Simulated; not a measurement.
## CaC2: input, output and frames of a trajectory

All numbers below come from DFT PBEsol, scalar-relativistic, plane waves, PAW. Cutoff 420 eV, shifted (0.5, 0.5, 0.5 steps) 2×2×2 k-points, Fermi–Dirac smearing of 0.22 eV. The mesh is coarse. No spin polarisation.

18 atoms, starting at 1.10 times the perfect crystal's volume (space group I4/mmm, the cell as given, not relaxed at this level); constant energy, velocities drawn at 2600 K, fixed cell; 56 steps of 2 fs. The run is short and not equilibrated.

The calculation finished and met its thresholds.

The run took 4.2 min on 4 threads of Arm Neoverse N1 (shared host), peak memory 0.83 GiB.

Command:
```bash
dft run input.yaml --threads 4 --pin off --max-ram 5120MiB --backend cpu --events-out ev --progress --plain --runs-dir out
```

Input:
```yaml
crystal:
  lattice:
    - [-5.9902139445, -1.9967379815, -3.3054757631]
    - [5.9902139445, -1.9967379815, -3.3054757631]
    - [0.0, -3.993475963, 6.6109515262]
  atoms:
    - { symbol: Ca, position: [0.8333333333, 0.1666666667, 0.5] }
    - { symbol: Ca, position: [0.6666666667, 0.3333333333, 0.0] }
    - { symbol: Ca, position: [0.5, 0.5, 0.5] }
    - { symbol: Ca, position: [0.3333333333, 0.6666666667, 0.0] }
    - { symbol: Ca, position: [0.1666666667, 0.8333333333, 0.5] }
    - { symbol: Ca, position: [0.0, 0.0, 0.0] }
    - { symbol: C, position: [0.5343869733, 0.8677203067, 0.79894636] }
    - { symbol: C, position: [0.3677203067, 0.0343869733, 0.29894636] }
    - { symbol: C, position: [0.20105364, 0.20105364, 0.79894636] }
    - { symbol: C, position: [0.0343869733, 0.3677203067, 0.29894636] }
    - { symbol: C, position: [0.8677203067, 0.5343869733, 0.79894636] }
    - { symbol: C, position: [0.70105364, 0.70105364, 0.29894636] }
    - { symbol: C, position: [0.6322796933, 0.9656130267, 0.70105364] }
    - { symbol: C, position: [0.4656130267, 0.1322796933, 0.20105364] }
    - { symbol: C, position: [0.29894636, 0.29894636, 0.70105364] }
    - { symbol: C, position: [0.1322796933, 0.4656130267, 0.20105364] }
    - { symbol: C, position: [0.9656130267, 0.6322796933, 0.70105364] }
    - { symbol: C, position: [0.79894636, 0.79894636, 0.20105364] }
basis:
  ecutwfc: 420
kpoints:
  mp_grid: { grid: [2, 2, 2], shift: [0.5, 0.5, 0.5] }
hamiltonian:
  xc: pbesol
scf:
  occupations: { method: fermi_dirac, width: 0.2241 }
  lower_state_search: "off"
  convergence: { dr2_threshold: 1.0e-07 }
output:
  forces: true
  stress: true
md:
  timestep: 2.0
  n_steps: 56
  ensemble: nve
  temperature: 2600.0
  initial_velocities: maxwell_boltzmann
  seed: 36573
```

Output (its end):
```
...
Harris-Foulkes:  -13716.868780 eV  (|F-HF|=2.21e-8)
Internal energy: -13716.804747 eV  (E = F + TS)
E sigma→0 (E₀):  -13716.836764 eV
Entropy (-TS):   -0.064033 eV (-3.557 meV/atom)
Fermi energy:    4.904990 eV
--- Per-component energies (eV) ---
  E_band       = -1000.705659
  E_kinetic    = 2684.670209
  E_local      = -6330.211852  (includes V_loc(G=0)·N_el)
  E_nonlocal   = 721.859298
  E_hartree    = 2047.893259
  E_xc         = -1371.046946
  E_vxc        = -1711.547187  (∫ρ·V_xc dr)
  E_paw        = -6157.941348  (= ΣΔE_a)
  E_vpaw       = -461.262147  (= ΣTr[D̂ρ^β])
  E_aug_tail   = 0.000043  (compensation charges beyond the density's cutoff)
  E_ewald      = -5312.993382
  E_core_change = 0.965972  (= ΣΔE_core)
  E_smearing   = -0.064033  (= −TS)
  E_closure    = 0.000000  (closes the sum)
  Σ components = -13716.868780   (vs F -13716.868780, Δ=0.00e0)
--- Forces (eV/Å), atoms counted from 1 ---
  atom   1  Ca     0.16542056    -0.12709996    -1.48195815
  atom   2  Ca     1.24912318     0.62066855     0.20976265
  atom   3  Ca     1.10225423    -0.14669427    -0.07440370
  atom   4  Ca    -0.80122995     0.32088825     1.54845742
  atom   5  Ca     0.57929434     0.39017792    -0.17329254
  atom   6  Ca    -1.03823939    -0.95696180     0.75585528
  atom   7  C     -4.00350831     2.51081583    -6.24848891
  atom   8  C     -0.62126833     0.85407491    -1.90062816
  atom   9  C     -0.61588739     0.25639295    -5.26294595
  atom  10  C     -4.85681863    -3.28145364     1.54515527
  atom  11  C     -0.53896100    -0.68215113    -5.06476287
  atom  12  C     -0.03628015     0.39187030    -2.05991564
  atom  13  C      4.15089345    -1.96497827     6.66993053
  atom  14  C      0.23352991    -0.88847168     1.85876259
  atom  15  C      0.66073539    -0.21403976     4.56846873
  atom  16  C      3.75577766     2.65753447    -1.76806178
  atom  17  C      1.05174928    -0.01884041     4.89058448
  atom  18  C     -0.43644788     0.27841421     1.98741270
  max |Σ_I F_I| component: 1.46e-4 eV/Å
--- Stress (GPa, compression-positive) ---
        1.046298       1.214900      -2.145857
        1.214900       1.541887      -0.458499
       -2.145858      -0.458500     -13.531560
  P = ⅓ Tr σ = -3.6478 GPa (-36.478 kbar)
--- MD trajectory: 56 steps, t = 0.0 → 112.0 fs ---
  final state: T = 1085.6 K   F+E_penalty+E_count = -13716.86878030 eV   E_kin = 2.385587 eV
  conserved energy: peak-to-peak 1.961e-1 eV (1.089e-2 eV/atom) over 112.0 fs
```

Frames along the run (Å, eV/Å; dE is the potential energy from the first frame):

```xyz
18
Lattice="-5.990 -1.997 -3.305 5.990 -1.997 -3.305 0.000 -3.993 6.611" Properties=species:S:1:pos:R:3:forces:R:3 pbc="T T T" time_fs=0.00 dE_eV=0.0000 T_K=2600
Ca   -3.993   -3.993    0.000    0.000    0.000    0.000
Ca   -1.997   -1.997   -3.305    0.000    0.000    0.000
Ca    0.000   -3.993    0.000    0.000    0.000    0.000
Ca    1.997   -1.997   -3.305    0.000    0.000    0.000
Ca    3.993   -3.993    0.000    0.000    0.000    0.000
Ca    0.000    0.000    0.000    0.000    0.000    0.000
C     1.997   -5.990    0.647    0.000    0.000   -1.914
C    -1.997   -1.997    0.647    0.000    0.000   -1.914
C     0.000   -3.993    3.953    0.000    0.000   -1.914
C     1.997   -1.997    0.647    0.000    0.000   -1.914
C    -1.997   -5.990    0.647    0.000    0.000   -1.914
C     0.000   -3.993   -2.658    0.000    0.000   -1.914
C     1.997   -5.990   -0.647    0.000    0.000    1.914
C    -1.997   -1.997   -0.647    0.000    0.000    1.914
C     0.000   -3.993    2.658    0.000    0.000    1.914
C     1.997   -1.997   -0.647    0.000    0.000    1.914
C    -1.997   -5.990   -0.647    0.000    0.000    1.914
C     0.000   -3.993   -3.953    0.000    0.000    1.914
18
Lattice="-5.990 -1.997 -3.305 5.990 -1.997 -3.305 0.000 -3.993 6.611" Properties=species:S:1:pos:R:3:forces:R:3 pbc="T T T" time_fs=10.00 dE_eV=0.4327 T_K=2402
Ca   -4.099   -3.901    0.084    0.107   -0.200   -0.295
Ca   -1.998   -2.030   -3.286    0.088   -0.030   -0.014
Ca   -0.036   -4.005   -0.037   -0.011   -0.059   -0.072
Ca    2.204   -1.956   -3.294   -0.618   -0.093   -0.232
Ca    3.933   -4.015    0.015    0.262    0.076    0.046
Ca    0.029   -0.119    0.002    0.154    0.373    0.022
C     2.133   -6.247    0.661   -0.533    1.168   -3.025
C    -1.843   -1.941    0.636   -0.083    0.184    1.510
C    -0.029   -3.887    3.962   -0.068   -0.003    1.199
C     1.998   -2.060    0.494   -0.349    0.019   -1.164
C    -2.146   -5.898    0.583   -0.015   -0.264    1.408
C     0.077   -3.920   -2.761   -0.172   -0.135    2.721
C     1.938   -5.997   -0.614    0.517   -0.450    3.049
C    -2.101   -2.085   -0.575    0.088   -0.164   -1.463
C    -0.072   -4.015    2.719    0.110   -0.122   -1.364
C     1.832   -2.030   -0.780    0.638   -0.066    1.561
C    -1.974   -5.778   -0.648    0.040   -0.212   -1.294
C     0.078   -3.892   -3.995   -0.153   -0.024   -2.592
18
Lattice="-5.990 -1.997 -3.305 5.990 -1.997 -3.305 0.000 -3.993 6.611" Properties=species:S:1:pos:R:3:forces:R:3 pbc="T T T" time_fs=20.00 dE_eV=1.9172 T_K=1754
Ca   -4.202   -3.813    0.162    0.228   -0.443   -0.287
Ca   -1.997   -2.064   -3.267    0.419   -0.358   -0.098
Ca   -0.072   -4.018   -0.076    0.154    0.015   -0.067
Ca    2.396   -1.918   -3.287   -1.184   -0.333   -0.297
Ca    3.878   -4.034    0.030    0.361    0.121    0.008
Ca    0.062   -0.228    0.005    0.488    0.782   -0.052
C     2.288   -6.490    0.625   -1.927    2.950   -3.847
C    -1.710   -1.880    0.647   -1.456   -0.540   -1.707
C    -0.060   -3.770    4.023   -0.428   -1.156   -4.412
C     1.973   -2.123    0.336    0.242   -0.183    2.062
C    -2.302   -5.829    0.568    1.492    0.711   -3.644
C     0.141   -3.854   -2.792   -0.343    0.035   -2.537
C     1.857   -5.961   -0.530    1.579   -1.535    3.952
C    -2.184   -2.179   -0.522    1.329    0.390    1.880
C    -0.139   -4.055    2.714    0.411    1.048    4.137
C     1.716   -2.068   -0.876    0.403    0.100   -1.652
C    -1.942   -5.579   -0.690   -1.537   -1.425    3.776
C     0.145   -3.795   -4.098   -0.230   -0.179    2.787
18
Lattice="-5.990 -1.997 -3.305 5.990 -1.997 -3.305 0.000 -3.993 6.611" Properties=species:S:1:pos:R:3:forces:R:3 pbc="T T T" time_fs=30.00 dE_eV=2.8471 T_K=1315
Ca   -4.299   -3.737    0.233    0.447   -0.830   -0.119
Ca   -1.986   -2.106   -3.250    0.769   -0.466   -0.269
Ca   -0.104   -4.031   -0.116    0.284   -0.042    0.100
Ca    2.561   -1.887   -3.288   -1.492   -0.469   -0.530
Ca    3.832   -4.052    0.047    0.417    0.016    0.097
Ca    0.106   -0.318    0.006    0.770    1.279   -0.113
C     2.354   -6.580    0.541    0.502   -0.037    2.254
C    -1.657   -1.839    0.614    0.192    0.637    2.156
C    -0.114   -3.707    3.960    0.165    1.501    5.728
C     1.956   -2.198    0.260   -0.941    0.181   -3.308
C    -2.388   -5.738    0.461   -1.532   -1.371    5.650
C     0.176   -3.791   -2.890   -0.532   -0.314    3.192
C     1.838   -5.966   -0.390   -1.131    1.840   -2.178
C    -2.199   -2.262   -0.411   -0.612   -0.745   -1.996
C    -0.186   -4.051    2.813   -0.283   -1.526   -5.915
C     1.643   -2.100   -1.021    1.828   -0.200    3.766
C    -1.985   -5.459   -0.632    1.402    0.524   -5.605
C     0.193   -3.707   -4.115   -0.254    0.020   -2.910
18
Lattice="-5.990 -1.997 -3.305 5.990 -1.997 -3.305 0.000 -3.993 6.611" Properties=species:S:1:pos:R:3:forces:R:3 pbc="T T T" time_fs=40.00 dE_eV=4.1211 T_K=779
Ca   -4.385   -3.680    0.301    0.687   -1.016   -0.144
Ca   -1.957   -2.160   -3.240    0.941   -0.647   -0.426
Ca   -0.129   -4.044   -0.154    0.362    0.130    0.284
Ca    2.689   -1.868   -3.301   -1.664   -0.601   -0.415
Ca    3.795   -4.068    0.064    0.262    0.087   -0.053
Ca    0.169   -0.379    0.005    0.801    1.360   -0.189
C     2.440   -6.649    0.560   -4.327    5.319   -4.048
C    -1.643   -1.791    0.649   -1.422   -0.999   -1.067
C    -0.174   -3.613    4.039   -0.342   -2.168   -5.072
C     1.910   -2.271    0.111    1.043   -0.657    5.565
C    -2.488   -5.680    0.509    2.239    1.264   -4.199
C     0.172   -3.741   -2.901   -0.479    0.164   -2.144
C     1.746   -5.850   -0.344    3.450   -3.591    4.231
C    -2.208   -2.361   -0.356    0.923    1.026    1.094
C    -0.235   -4.079    2.755    0.294    2.095    4.954
C     1.671   -2.134   -1.058   -0.064    0.765   -5.194
C    -2.023   -5.372   -0.721   -2.404   -2.053    4.324
C     0.220   -3.629   -4.196   -0.302   -0.476    2.500
18
Lattice="-5.990 -1.997 -3.305 5.990 -1.997 -3.305 0.000 -3.993 6.611" Properties=species:S:1:pos:R:3:forces:R:3 pbc="T T T" time_fs=50.00 dE_eV=4.2771 T_K=718
Ca   -4.454   -3.647    0.366    0.892   -1.197   -0.025
Ca   -1.909   -2.225   -3.239   -0.104    0.611   -0.230
Ca   -0.147   -4.056   -0.184    0.037   -0.132    0.499
Ca    2.779   -1.862   -3.326   -1.375   -0.254   -0.959
Ca    3.765   -4.083    0.082    0.189   -0.036   -0.030
Ca    0.251   -0.406   -0.001    0.477    1.279   -0.078
C     2.364   -6.503    0.491    6.369   -6.777    7.412
C    -1.700   -1.779    0.669    0.224    0.421    0.988
C    -0.248   -3.606    3.955    0.305    2.638    7.860
C     1.883   -2.361    0.108   -0.621    0.989   -4.186
C    -2.496   -5.581    0.441   -1.492   -1.153    6.553
C     0.126   -3.689   -2.963   -0.466   -0.273    1.775
C     1.759   -5.822   -0.204   -6.501    7.389   -7.735
C    -2.182   -2.420   -0.286   -0.400    0.011   -1.238
C    -0.273   -4.027    2.852   -0.184   -2.764   -7.746
C     1.753   -2.143   -1.207    1.159   -0.675    4.919
C    -2.165   -5.391   -0.687    1.593    0.315   -6.399
C     0.226   -3.580   -4.198   -0.102   -0.390   -1.379
18
Lattice="-5.990 -1.997 -3.305 5.990 -1.997 -3.305 0.000 -3.993 6.611" Properties=species:S:1:pos:R:3:forces:R:3 pbc="T T T" time_fs=62.00 dE_eV=3.8448 T_K=881
Ca   -4.510   -3.644    0.441    1.010   -0.924   -0.240
Ca   -1.853   -2.286   -3.246   -0.823    1.214   -0.201
Ca   -0.169   -4.069   -0.206   -0.821    0.451    0.656
Ca    2.842   -1.865   -3.382   -1.182   -0.163   -0.821
Ca    3.735   -4.100    0.098    0.062    0.233   -0.430
Ca    0.362   -0.401   -0.010   -0.057    0.895   -0.007
C     2.402   -6.438    0.584   -3.953    4.121   -4.163
C    -1.776   -1.772    0.726    0.516    0.268    0.696
C    -0.318   -3.566    4.046    0.366   -1.784   -3.562
C     1.813   -2.423   -0.002   -0.356    0.033    1.969
C    -2.511   -5.500    0.516    0.635   -0.189   -2.736
C     0.040   -3.649   -2.980    0.096   -0.602    1.273
C     1.627   -5.617   -0.238    4.238   -4.800    3.737
C    -2.160   -2.440   -0.261   -0.268    0.226   -1.189
C    -0.320   -4.014    2.787    0.109    1.450    3.839
C     1.950   -2.165   -1.207    0.582    0.514   -1.113
C    -2.318   -5.459   -0.779   -0.316   -0.367    3.187
C     0.214   -3.571   -4.215    0.160   -0.574   -0.894
18
Lattice="-5.990 -1.997 -3.305 5.990 -1.997 -3.305 0.000 -3.993 6.611" Properties=species:S:1:pos:R:3:forces:R:3 pbc="T T T" time_fs=72.00 dE_eV=3.1975 T_K=1130
Ca   -4.530   -3.667    0.499    1.006   -0.822   -0.317
Ca   -1.828   -2.306   -3.257   -1.205    1.743   -0.204
Ca   -0.206   -4.072   -0.206   -0.839    0.447    0.828
Ca    2.863   -1.871   -3.453   -1.066   -0.351   -0.737
Ca    3.711   -4.109    0.103    0.173    0.274   -0.472
Ca    0.455   -0.371   -0.019   -0.362    0.707   -0.079
C     2.328   -6.272    0.554    1.827   -2.167    1.970
C    -1.820   -1.779    0.785   -0.053   -1.091   -1.449
C    -0.344   -3.607    4.044    0.487   -0.113    1.000
C     1.752   -2.448   -0.020    0.387    0.662   -0.965
C    -2.480   -5.442    0.515    0.008   -0.436   -0.727
C    -0.018   -3.661   -2.958    1.009   -0.782   -1.821
C     1.637   -5.605   -0.197   -1.728    1.031   -2.505
C    -2.142   -2.402   -0.295    0.437    1.394    0.818
C    -0.352   -3.954    2.835    0.155   -0.225   -0.591
C     2.138   -2.162   -1.205   -0.340    0.081    1.809
C    -2.462   -5.558   -0.755    0.415    0.286    1.143
C     0.208   -3.619   -4.231   -0.310   -0.639    2.300
18
Lattice="-5.990 -1.997 -3.305 5.990 -1.997 -3.305 0.000 -3.993 6.611" Properties=species:S:1:pos:R:3:forces:R:3 pbc="T T T" time_fs=82.00 dE_eV=3.0727 T_K=1211
Ca   -4.525   -3.710    0.547    0.933   -0.657   -0.653
Ca   -1.829   -2.285   -3.273   -0.648    1.397   -0.208
Ca   -0.263   -4.063   -0.187   -0.907    0.607    0.783
Ca    2.859   -1.887   -3.539   -1.003   -0.705    0.103
Ca    3.692   -4.111    0.096    0.417    0.418   -0.471
Ca    0.539   -0.325   -0.029   -0.712    0.573    0.091
C     2.331   -6.222    0.600   -2.560    1.578   -2.999
C    -1.848   -1.831    0.795    0.582    0.203    1.403
C    -0.335   -3.653    4.110    0.321   -0.556   -1.392
C     1.679   -2.441   -0.051    1.463    0.612   -1.895
C    -2.462   -5.423    0.522   -0.020   -0.199    1.018
C    -0.021   -3.735   -2.970   -0.277   -0.667    3.103
C     1.583   -5.568   -0.274    2.581   -2.904    2.585
C    -2.110   -2.295   -0.329   -0.223   -0.247   -2.050
C    -0.369   -3.918    2.846    0.253    0.217    1.787
C     2.342   -2.133   -1.123   -1.352    0.190    2.327
C    -2.560   -5.628   -0.708    0.504    0.449   -0.777
C     0.196   -3.714   -4.177    0.647   -0.309   -2.755
18
Lattice="-5.990 -1.997 -3.305 5.990 -1.997 -3.305 0.000 -3.993 6.611" Properties=species:S:1:pos:R:3:forces:R:3 pbc="T T T" time_fs=92.00 dE_eV=2.8175 T_K=1335
Ca   -4.499   -3.769    0.581    0.743   -0.580   -1.050
Ca   -1.846   -2.232   -3.294    0.076    0.892   -0.181
Ca   -0.341   -4.041   -0.149   -0.219    0.450    0.616
Ca    2.830   -1.918   -3.623   -0.949   -0.729    0.867
Ca    3.683   -4.104    0.077    0.605    0.424   -0.448
Ca    0.606   -0.265   -0.038   -0.891    0.249    0.096
C     2.294   -6.174    0.612   -2.469    1.239   -3.366
C    -1.853   -1.907    0.823   -0.457   -0.787   -2.361
C    -0.295   -3.728    4.181    0.005   -0.334   -2.487
C     1.672   -2.413   -0.119   -1.542   -0.956    1.636
C    -2.438   -5.419    0.588   -0.615   -1.113   -3.522
C    -0.017   -3.859   -2.895    0.169   -0.044   -2.548
C     1.570   -5.631   -0.348    2.248   -2.103    3.336
C    -2.074   -2.168   -0.432    0.654    0.503    1.791
C    -0.373   -3.878    2.885    0.383    0.042    2.700
C     2.488   -2.063   -0.972    1.502    1.558   -1.618
C    -2.625   -5.666   -0.698    1.159    1.411    3.692
C     0.205   -3.835   -4.179   -0.402   -0.122    2.848
18
Lattice="-5.990 -1.997 -3.305 5.990 -1.997 -3.305 0.000 -3.993 6.611" Properties=species:S:1:pos:R:3:forces:R:3 pbc="T T T" time_fs=102.00 dE_eV=2.6093 T_K=1410
Ca   -4.455   -3.841    0.591    0.475   -0.432   -1.085
Ca   -1.860   -2.155   -3.319    0.840    0.803   -0.027
Ca   -0.423   -4.008   -0.096    0.360    0.081    0.317
Ca    2.778   -1.966   -3.688   -0.900   -0.144    0.935
Ca    3.688   -4.087    0.048    0.701    0.329   -0.280
Ca    0.652   -0.199   -0.043   -1.079   -0.150    0.342
C     2.223   -6.159    0.557    2.481   -1.843    3.250
C    -1.880   -2.024    0.754   -0.341    0.064    1.506
C    -0.247   -3.802    4.210    0.308    0.283    2.486
C     1.630   -2.422   -0.169    3.466    1.374   -2.369
C    -2.437   -5.463    0.575    0.856    0.479    5.478
C    -0.021   -3.990   -2.886   -1.060    0.169    2.723
C     1.574   -5.726   -0.359   -2.554    1.674   -2.952
C    -2.001   -2.021   -0.484    0.210   -0.355   -1.837
C    -0.354   -3.863    2.982   -0.069   -0.450   -2.475
C     2.665   -1.909   -0.835   -3.954   -1.426    2.165
C    -2.624   -5.636   -0.599   -0.335   -0.657   -5.538
C     0.207   -3.965   -4.094    0.595    0.200   -2.640
18
Lattice="-5.990 -1.997 -3.305 5.990 -1.997 -3.305 0.000 -3.993 6.611" Properties=species:S:1:pos:R:3:forces:R:3 pbc="T T T" time_fs=112.00 dE_eV=3.4504 T_K=1086
Ca   -4.399   -3.924    0.572    0.165   -0.127   -1.482
Ca   -1.856   -2.060   -3.344    1.249    0.621    0.210
Ca   -0.496   -3.973   -0.036    1.102   -0.147   -0.074
Ca    2.705   -2.017   -3.728   -0.801    0.321    1.548
Ca    3.709   -4.061    0.013    0.579    0.390   -0.173
Ca    0.672   -0.138   -0.040   -1.038   -0.957    0.756
C     2.246   -6.216    0.615   -4.004    2.511   -6.248
C    -1.941   -2.135    0.697   -0.621    0.854   -1.901
C    -0.182   -3.866    4.326   -0.616    0.256   -5.263
C     1.706   -2.397   -0.295   -4.857   -3.281    1.545
C    -2.414   -5.519    0.698   -0.539   -0.682   -5.065
C    -0.079   -4.105   -2.810   -0.036    0.392   -2.060
C     1.478   -5.765   -0.459    4.151   -1.965    6.670
C    -1.903   -1.903   -0.573    0.234   -0.888    1.859
C    -0.332   -3.870    2.988    0.661   -0.214    4.568
C     2.682   -1.792   -0.637    3.756    2.658   -1.768
C    -2.602   -5.608   -0.638    1.052   -0.019    4.891
C     0.226   -4.082   -4.068   -0.436    0.278    1.987
```